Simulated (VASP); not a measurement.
# Li2S (Fm-3m) in VASP: settings compared

The runs below take Li2S through electric field gradients, core levels, band structure, dielectric tensor, evGW quasiparticle levels, with rev-vdW-DF2, AM05, PBEsol, vdW-DF-cx, PBE.

Program: VASP 6.6.1. These are calculated values, not measurements. Logs are shortened: lines on timing, memory, paths and dates and some standing lists are left out, and cuts for length are marked.

## Step 1: Starting point

Symmetry: Fm-3m, No. 225, cubic system. Conventional cell: a = 5.689 Å, b = 5.689 Å, c = 5.689 Å, α = 90.00°, β = 90.00°, γ = 90.00°. S (site symmetry m-3m) has 8 Li at 2.46 Å as nearest neighbours. Li (site symmetry -43m) is surrounded by 4 S at 2.46 Å.

## Step 2: Electric field gradients, rev-vdW-DF2

File INCAR:

```
  PREC = Accurate
  ENCUT = 520
  EDIFF = 1E-8
  ISMEAR = -1
  SIGMA = 0.05
  LREAL = F
  LASPH = T
  NELM = 100
  ALGO = Normal
  ISIF = 2
  LWAVE = F
  LCHARG = F
  GGA = MK
  LUSE_VDW = T
  AGGAC = 0.0
  PARAM1 = 0.1234
  PARAM2 = 0.711357
  ZAB_VDW = -1.8867
  LEFG = T
```

File Li2S.cif:

```cif
data_Li2S
_cell_length_a 5.68900000
_cell_length_b 5.68900000
_cell_length_c 5.68900000
_cell_angle_alpha 90.00000000
_cell_angle_beta 90.00000000
_cell_angle_gamma 90.00000000
_space_group_name_H-M_alt 'Fm-3m'
_space_group_name_Hall '-F 4 2 3'
_space_group_IT_number 225
loop_
_space_group_symop_operation_xyz
'x,y,z'
'-x,-y,-z'
'-y,x,z'
'y,-x,-z'
'-x,-y,z'
'x,y,-z'
'y,-x,z'
'-y,x,-z'
'x,-y,-z'
'-x,y,z'
'-y,-x,-z'
'y,x,z'
'-x,y,-z'
'x,-y,z'
'y,x,-z'
'-y,-x,z'
'z,x,y'
'-z,-x,-y'
'z,-y,x'
'-z,y,-x'
'z,-x,-y'
'-z,x,y'
'z,y,-x'
'-z,-y,x'
'-z,x,-y'
'z,-x,y'
'-z,-y,-x'
'z,y,x'
'-z,-x,y'
'z,x,-y'
'-z,y,x'
'z,-y,-x'
'y,z,x'
'-y,-z,-x'
'x,z,-y'
'-x,-z,y'
'-y,z,-x'
'y,-z,x'
'-x,z,y'
'x,-z,-y'
'-y,-z,x'
'y,z,-x'
'-x,-z,-y'
'x,z,y'
'y,-z,-x'
'-y,z,x'
'x,-z,y'
'-x,z,-y'
'x,y+1/2,z+1/2'
'-x,-y+1/2,-z+1/2'
[... 63 lines left out ...]
'-z+1/2,-x,-y+1/2'
'z+1/2,-y,x+1/2'
'-z+1/2,y,-x+1/2'
'z+1/2,-x,-y+1/2'
'-z+1/2,x,y+1/2'
'z+1/2,y,-x+1/2'
'-z+1/2,-y,x+1/2'
'-z+1/2,x,-y+1/2'
'z+1/2,-x,y+1/2'
'-z+1/2,-y,-x+1/2'
'z+1/2,y,x+1/2'
'-z+1/2,-x,y+1/2'
'z+1/2,x,-y+1/2'
'-z+1/2,y,x+1/2'
'z+1/2,-y,-x+1/2'
'y+1/2,z,x+1/2'
'-y+1/2,-z,-x+1/2'
'x+1/2,z,-y+1/2'
'-x+1/2,-z,y+1/2'
'-y+1/2,z,-x+1/2'
'y+1/2,-z,x+1/2'
'-x+1/2,z,y+1/2'
'x+1/2,-z,-y+1/2'
'-y+1/2,-z,x+1/2'
'y+1/2,z,-x+1/2'
'-x+1/2,-z,-y+1/2'
'x+1/2,z,y+1/2'
'y+1/2,-z,-x+1/2'
'-y+1/2,z,x+1/2'
'x+1/2,-z,y+1/2'
'-x+1/2,z,-y+1/2'
'x+1/2,y+1/2,z'
'-x+1/2,-y+1/2,-z'
'-y+1/2,x+1/2,z'
'y+1/2,-x+1/2,-z'
'-x+1/2,-y+1/2,z'
'x+1/2,y+1/2,-z'
'y+1/2,-x+1/2,z'
'-y+1/2,x+1/2,-z'
'x+1/2,-y+1/2,-z'
'-x+1/2,y+1/2,z'
'-y+1/2,-x+1/2,-z'
'y+1/2,x+1/2,z'
'-x+1/2,y+1/2,-z'
'x+1/2,-y+1/2,z'
'y+1/2,x+1/2,-z'
'-y+1/2,-x+1/2,z'
'z+1/2,x+1/2,y'
'-z+1/2,-x+1/2,-y'
'z+1/2,-y+1/2,x'
'-z+1/2,y+1/2,-x'
'z+1/2,-x+1/2,-y'
'-z+1/2,x+1/2,y'
'z+1/2,y+1/2,-x'
'-z+1/2,-y+1/2,x'
'-z+1/2,x+1/2,-y'
'z+1/2,-x+1/2,y'
'-z+1/2,-y+1/2,-x'
'z+1/2,y+1/2,x'
'-z+1/2,-x+1/2,y'
'z+1/2,x+1/2,-y'
'-z+1/2,y+1/2,x'
'z+1/2,-y+1/2,-x'
'y+1/2,z+1/2,x'
'-y+1/2,-z+1/2,-x'
'x+1/2,z+1/2,-y'
'-x+1/2,-z+1/2,y'
'-y+1/2,z+1/2,-x'
'y+1/2,-z+1/2,x'
'-x+1/2,z+1/2,y'
'x+1/2,-z+1/2,-y'
'-y+1/2,-z+1/2,x'
'y+1/2,z+1/2,-x'
'-x+1/2,-z+1/2,-y'
'x+1/2,z+1/2,y'
'y+1/2,-z+1/2,-x'
'-y+1/2,z+1/2,x'
'x+1/2,-z+1/2,y'
'-x+1/2,z+1/2,-y'
loop_
_atom_site_label
_atom_site_type_symbol
_atom_site_symmetry_multiplicity
_atom_site_Wyckoff_symbol
_atom_site_fract_x
_atom_site_fract_y
_atom_site_fract_z
_atom_site_occupancy
S1 S 4 a 0.0000000000 0.0000000000 0.0000000000 1
Li1 Li 8 c 0.2500000000 0.2500000000 0.7500000000 1
```

File KPOINTS:

```
regular mesh
0
Gamma
  5 5 5
```

File POSCAR:

```
S  Li
 1.0000000000000000
     5.6890000000000001    0.0000000000000000    0.0000000000000000
     0.0000000000000000    5.6890000000000001    0.0000000000000000
     0.0000000000000000    0.0000000000000000    5.6890000000000001
 S   Li 
   4   8
Cartesian
  0.0000000000000000  0.0000000000000000  0.0000000000000000
  0.0000000000000000  2.8445000000000000  2.8445000000000000
  2.8445000000000000  0.0000000000000000  2.8445000000000000
  2.8445000000000000  2.8445000000000000  0.0000000000000000
  1.4222500000000000  1.4222500000000000  4.2667500000000000
  4.2667500000000000  4.2667500000000000  1.4222500000000000
  4.2667500000000000  1.4222500000000000  4.2667500000000000
  1.4222500000000000  4.2667500000000000  1.4222500000000000
  4.2667500000000000  4.2667500000000000  4.2667500000000000
  1.4222500000000000  1.4222500000000000  1.4222500000000000
  1.4222500000000000  4.2667500000000000  4.2667500000000000
  4.2667500000000000  1.4222500000000000  1.4222500000000000
```

Potentials or basis: VASP PAW PBE potentials, release 64 (S, Li_sv).

Command:

```console
> ase convert -i cif -o vasp Li2S.cif POSCAR
> cat potpaw_PBE.64/S/POTCAR potpaw_PBE.64/Li_sv/POTCAR > POTCAR
> mpirun -np 1 vasp_std > vasp.out
```

OUTCAR:

```text
PREC = Accurate
   ENCUT = 520
   EDIFF = 1E-8
   ISMEAR = -1
   LREAL = F
   LASPH = T
   NELM = 100
   ISIF = 2
   GGA = MK

 ion  position               nearest neighbor table
   1  0.000  0.000  0.000-   5 2.46   6 2.46   7 2.46   8 2.46   9 2.46  10 2.46  11 2.46  12 2.46

   2  0.000  0.500  0.500-   5 2.46   6 2.46   7 2.46   8 2.46   9 2.46  10 2.46  11 2.46  12 2.46

   3  0.500  0.000  0.500-   5 2.46   6 2.46   7 2.46   8 2.46   9 2.46  10 2.46  11 2.46  12 2.46

   4  0.500  0.500  0.000-   5 2.46   6 2.46   7 2.46   8 2.46   9 2.46  10 2.46  11 2.46  12 2.46

   5  0.250  0.250  0.750-   1 2.46   2 2.46   3 2.46   4 2.46
   6  0.750  0.750  0.250-   1 2.46   2 2.46   3 2.46   4 2.46
   7  0.750  0.250  0.750-   1 2.46   2 2.46   3 2.46   4 2.46
   8  0.250  0.750  0.250-   1 2.46   2 2.46   3 2.46   4 2.46
   9  0.750  0.750  0.750-   1 2.46   2 2.46   3 2.46   4 2.46
  10  0.250  0.250  0.250-   1 2.46   2 2.46   3 2.46   4 2.46
  11  0.250  0.750  0.750-   1 2.46   2 2.46   3 2.46   4 2.46
  12  0.750  0.250  0.250-   1 2.46   2 2.46   3 2.46   4 2.46

  LATTYP: Found a simple cubic cell.
 ALAT       =     5.6890000000

  Lattice vectors:

 A1 = (   5.6890000000,   0.0000000000,   0.0000000000)
 A2 = (   0.0000000000,   5.6890000000,   0.0000000000)
 A3 = (   0.0000000000,   0.0000000000,   5.6890000000)

Analysis of symmetry for initial positions (statically):
=====================================================================
 Subroutine PRICEL returns following result:

  LATTYP: Found a face centered cubic cell.
 ALAT       =     5.6890000000

  Lattice vectors:

 A1 = (   2.8445000000,  -2.8445000000,   0.0000000000)
 A2 = (   2.8445000000,   0.0000000000,   2.8445000000)
 A3 = (   0.0000000000,  -2.8445000000,   2.8445000000)

   4 primitive cells build up your supercell.

 Routine SETGRP: Setting up the symmetry group for a
 simple cubic supercell.

 Subroutine GETGRP returns: Found 48 space group operations
 (whereof 48 operations were pure point group operations)
 out of a pool of 48 trial point group operations.

The static configuration has the point symmetry O_h .

Analysis of symmetry for dynamics (positions and initial velocities):
=====================================================================
 Subroutine PRICEL returns following result:

  LATTYP: Found a face centered cubic cell.
 ALAT       =     5.6890000000

  Lattice vectors:

 A1 = (   2.8445000000,  -2.8445000000,   0.0000000000)
 A2 = (   2.8445000000,   0.0000000000,   2.8445000000)
 A3 = (   0.0000000000,  -2.8445000000,   2.8445000000)

   4 primitive cells build up your supercell.

 Routine SETGRP: Setting up the symmetry group for a
 simple cubic supercell.

 Subroutine GETGRP returns: Found 48 space group operations
[... 151 lines left out ...]
      2     -42.6500      2.00000
      3     -42.6500      2.00000
      4     -42.6500      2.00000
      5     -42.6356      2.00000
      6     -42.6356      2.00000
[... 329 lines left out ...]
     30       8.0561      0.00000
     31       8.0655      0.00000

------------------------ aborting loop because EDIFF is reached ----------------------------------------

  FORCE on cell =-STRESS in cart. coord.  units (eV):
  Direction    XX          YY          ZZ          XY          YZ          ZX
  --------------------------------------------------------------------------------------
  -------------------------------------------------------------------------------------
  Total       -0.1993765     -0.1993765     -0.1993765     -0.0000000     -0.0000000      0.0000000
  in kB       -1.7349092     -1.7349092     -1.7349092     -0.0000000     -0.0000000      0.0000000
  external PRESSURE =      -1.7349092 kB  Pullay stress =       0.0000000 kB

 VOLUME and BASIS-vectors are now :
 -----------------------------------------------------------------------------
  energy-cutoff  :      520.00
  volume of cell :      184.12
      direct lattice vectors                 reciprocal lattice vectors
     5.689000000  0.000000000  0.000000000     0.175777817  0.000000000  0.000000000
     0.000000000  5.689000000  0.000000000     0.000000000  0.175777817  0.000000000
     0.000000000  0.000000000  5.689000000     0.000000000  0.000000000  0.175777817

 POSITION                                       TOTAL-FORCE (eV/Angst)
 -----------------------------------------------------------------------------------
      0.00000      0.00000      0.00000        -0.000000     -0.000000     -0.000000
      0.00000      2.84450      2.84450        -0.000000     -0.000000      0.000000
      2.84450      0.00000      2.84450        -0.000000      0.000000      0.000000
      2.84450      2.84450      0.00000        -0.000000      0.000000      0.000000
      1.42225      1.42225      4.26675        -0.000000      0.000000     -0.000000
      4.26675      4.26675      1.42225         0.000000     -0.000000      0.000000
      4.26675      1.42225      4.26675        -0.000000     -0.000000      0.000000
      1.42225      4.26675      1.42225         0.000000      0.000000      0.000000
      4.26675      4.26675      4.26675         0.000000     -0.000000     -0.000000
      1.42225      1.42225      1.42225        -0.000000      0.000000     -0.000000
      1.42225      4.26675      4.26675         0.000000      0.000000      0.000000
      4.26675      1.42225      1.42225         0.000000      0.000000     -0.000000
 -----------------------------------------------------------------------------------
    total drift:                                0.000000      0.000000      0.000000

  FREE ENERGIE OF THE ION-ELECTRON SYSTEM (eV)
  ---------------------------------------------------
  free  energy   TOTEN  =       -37.3740708735 eV

  energy  without entropy=      -37.3740708735  energy(sigma->0) =      -37.37407087

Total vdW correction in eV:      8.5253506

 Electric field gradients (V/A^2)
---------------------------------------------------------------------
 ion       V_xx      V_yy      V_zz      V_xy      V_xz      V_yz
---------------------------------------------------------------------
   1      -0.000    -0.000    -0.000    -0.000    -0.000    -0.000
   2      -0.000    -0.000    -0.000    -0.000    -0.000    -0.000
   3      -0.000    -0.000    -0.000    -0.000    -0.000    -0.000
   4      -0.000    -0.000    -0.000    -0.000    -0.000    -0.000
   5       0.000    -0.000    -0.000     0.000     0.000     0.000
   6       0.000    -0.000    -0.000     0.000     0.000     0.000
   7       0.000    -0.000    -0.000     0.000     0.000     0.000
   8       0.000    -0.000    -0.000     0.000     0.000     0.000
   9       0.000    -0.000    -0.000     0.000     0.000     0.000
  10       0.000    -0.000    -0.000     0.000     0.000     0.000
  11      -0.000    -0.000    -0.000     0.000     0.000     0.000
  12       0.000    -0.000    -0.000     0.000     0.000     0.000
---------------------------------------------------------------------

 Electric field gradients after diagonalization (V/A^2)
 (convention: |V_zz| > |V_xx| > |V_yy|)
----------------------------------------------------------------------
 ion       V_xx      V_yy      V_zz     asymmetry (V_yy - V_xx)/ V_zz
----------------------------------------------------------------------
   1      -0.000    -0.000    -0.000      -0.068
   2      -0.000    -0.000    -0.000      -0.110
   3      -0.000    -0.000    -0.000      -0.076
   4      -0.000    -0.000    -0.000      -0.074
   5      -0.000     0.000    -0.000      -0.430
   6      -0.000     0.000    -0.000      -0.376
   7      -0.000     0.000    -0.000      -0.527
   8       0.000    -0.000    -0.000       0.265
   9      -0.000     0.000    -0.000      -0.380
  10       0.000    -0.000    -0.000       0.407
  11      -0.000    -0.000    -0.000      -0.166
  12      -0.000     0.000    -0.000      -0.645
----------------------------------------------------------------------

           NMR quadrupolar parameters

 Cq : quadrupolar parameter    Cq=e*Q*V_zz/h
 eta: asymmetry parameters     (V_yy - V_xx)/ V_zz
 Q  : nuclear electric quadrupole moment in mb (millibarn)
----------------------------------------------------------------------
 ion       Cq(MHz)       eta       Q (mb)
----------------------------------------------------------------------
   1      -0.000      -0.068       1.000
   2      -0.000      -0.110       1.000
   3      -0.000      -0.076       1.000
   4      -0.000      -0.074       1.000
   5      -0.000      -0.430       1.000
   6      -0.000      -0.376       1.000
   7      -0.000      -0.527       1.000
   8      -0.000       0.265       1.000
   9      -0.000      -0.380       1.000
  10      -0.000       0.407       1.000
  11      -0.000      -0.166       1.000
  12      -0.000      -0.645       1.000
----------------------------------------------------------------------
```

Run time: 91 s. Hardware: 1 thread of AMD EPYC 9R45 (Zen 5), shared host; peak memory 0.62 GiB.

Results:

```
Free energy            : -37.3741 eV
Band gap on the k mesh : 3.35 eV
```

Levels at points of the mesh, in eV from the valence-band top:
```csv
k point,band 22,band 23,band 24,band 25,band 26,band 27
"(0.00, 0.00, 0.00)",0.00,0.00,0.00,3.35,3.35,3.35
```

Electric field gradients, principal values (V/Å²):
| atom | Vxx | Vyy | Vzz |
| --- | --- | --- | --- |
| 1 S | 0.000 | 0.000 | 0.000 |
| 2 S | 0.000 | 0.000 | 0.000 |
| 3 S | 0.000 | 0.000 | 0.000 |
| 4 S | 0.000 | 0.000 | 0.000 |
| 5 Li | 0.000 | 0.000 | 0.000 |
| 6 Li | 0.000 | 0.000 | 0.000 |
| 7 Li | 0.000 | 0.000 | 0.000 |
| 8 Li | 0.000 | 0.000 | 0.000 |
| 9 Li | 0.000 | 0.000 | 0.000 |
| 10 Li | 0.000 | 0.000 | 0.000 |
| 11 Li | 0.000 | 0.000 | 0.000 |
| 12 Li | 0.000 | 0.000 | 0.000 |

Caveat: the cutoff is under 1.25 times the usual one of these potentials, so pressure, stress and relaxed cells hold a basis-set (Pulay) error; the PAW data sets were made with another functional, which shifts forces and pressure a little; an odd mesh through Γ misses points on the zone boundary, where band edges often lie.

[end of part 1 of 3]
